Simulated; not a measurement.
# FeAgO2 (R-3m): magnetic orders compared

The task here is to estimate one member of a computed series from the others.

Program: an electronic-structure code. Level of theory: DFT PBE+U (U_eff = 4 eV on Fe 3d), scalar-relativistic, plane waves, PAW. These are calculated values, not measurements.

**The structure to begin with**

The structure is trigonal, space group R-3m (No. 166). Conventional cell: a = 3.091 Å, b = 3.091 Å, c = 18.812 Å, α = 90.00°, β = 90.00°, γ = 120.00°. Fe (site symmetry -3m) has 6 O at 2.06 Å as nearest neighbours. Ag (site symmetry -3m) is surrounded by 2 O at 2.10 Å. Around O (site symmetry 3m) lie 3 Fe at 2.06 Å and 1 Ag at 2.10 Å.

Structure file:

```
CELL_PARAMETERS angstrom
1.54564 0.89238 6.27076
-1.54564 0.89238 6.27076
0.00000 -1.78475 6.27076
ATOMIC_POSITIONS crystal
Fe 0.50000 0.50000 0.50000
Ag 0.00000 0.00000 0.00000
O 0.11160 0.11160 0.11160
O 0.88840 0.88840 0.88840
```

An earlier run at PBE+U (U_eff = 4 eV on Fe 3d) left this cell at 12.974 Å³/atom and -0.01 GPa (8×8×8 mesh).

Set-up of the first run:

input.yaml

```yaml
crystal:
  lattice:
    - [1.5456394903, -0.8923753758, 12.5415100702]
    - [0.0, 1.7847507516, 12.5415100702]
    - [-1.5456394903, -0.8923753758, 12.5415100702]
  atoms:
    - { symbol: Fe, position: [0.25, 0.25, 0.25], spin: 5.0 }
    - { symbol: Ag, position: [0.0, 0.0, 0.0] }
    - { symbol: O, position: [0.055800467, 0.0558004669, 0.055800467] }
    - { symbol: O, position: [0.444199533, 0.444199533, 0.444199533] }
    - { symbol: Fe, position: [0.75, 0.75, 0.75], spin: -5.0 }
    - { symbol: Ag, position: [0.5, 0.5, 0.5] }
    - { symbol: O, position: [0.555800467, 0.555800467, 0.555800467] }
    - { symbol: O, position: [0.944199533, 0.944199533, 0.944199533] }
basis:
  ecutwfc: 420
  ecutrho_ratio: 4
kpoints:
  mp_grid: { grid: [5, 5, 5] }
hamiltonian:
  xc: pbe
  hubbard: { sites: [{ species: Fe, l: d, u_eff: 4.0 }] }
scf:
  occupations: { method: gaussian, width: 0.05 }
output:
  forces: true
  stress: true
  eigenvalues: true
  populations: true
  hubbard: { sites: [{ species: Fe, l: d }] }
magnetization:
  spin_polarized: true
```

On the command line:

```console
$ dft run input.yaml --threads 2 --pin off --max-ram 5120MiB --backend cpu --events-out ev --progress --plain --runs-dir out
```

Steps of the session up to this table: Coarse mesh, to find the state of the open shells; Antiferromagnetic, propagation vector (0, 0, 3/2); Antiferromagnetic, propagation vector (0, -1/2, 1/2); Antiferromagnetic, propagation vector (-1/2, 0, 1).

One of the session's tables, all rows but one given; the rest of the session is left out.

It belongs to the step «The orders side by side». 

```
                                               order  above the lowest (meV/atom)  pressure (GPa)  gap on the mesh (eV)
                                       ferromagnetic                            ?               ?                     ?
   antiferromagnetic, propagation vector (0, 0, 3/2)                          5.6            -0.1                  1.29
antiferromagnetic, propagation vector (0, -1/2, 1/2)                          0.5            -0.5                  1.13
  antiferromagnetic, propagation vector (-1/2, 0, 1)                          0.0            -0.5                  1.13
```

Estimate the missing values for ferromagnetic.

As computed: above the lowest (meV/atom): 7.2; pressure (GPa): 0.0; gap on the mesh (eV): 1.00. In the column «above the lowest (meV/atom)» it is the highest.

Caveats from the session: Only these orders were tried, at zero temperature; the one found in experiment may not be among them. Warnings in the runs' records: given moment on shells, anti translation declined.

Wall times, where recorded: PBE+U fixed-volume relaxation (4 atoms), 9.4 s; PBE+U single point (6 runs, 8 atoms), 7.3 to 23 s each; PBE+U cell relaxation (8 atoms), 74 s. They ran on 2 threads of Arm Neoverse V2. Each time covers all that its run computed. The hosts were shared, so the times are rough. The program was a development build.
